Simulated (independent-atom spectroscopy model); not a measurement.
## Ion backscattering of LiHg

Material: LiHg, density 9.704 g/cm³ (from a cell in the Crystallography Open Database). Simulated ion backscattering from a thin film (Rutherford cross sections with L'Ecuyer screening, mean atomic weights, no energy loss or resonances); ideal resolution, and atoms about as light as the ion give no peak.

Conditions: 2 MeV ⁴He ions, scattering angle 160°.

| energy (keV) | assignment | relative intensity | kinematic factor | cross section (b/sr) |
| --- | --- | --- | --- | --- |
| 155 | Li | 0.066 | 0.0773 | 0.00575 |
| 1851 | Hg | 100.0 | 0.9255 | 8.66 |

Q: How do the shares of the listed intensity compare with the atomic fractions?

A: Hg: 99.9 % of the intensity, 50.0 % of the atoms; Li: 0.1 % of the intensity, 50.0 % of the atoms. The Rutherford cross section grows roughly as Z².
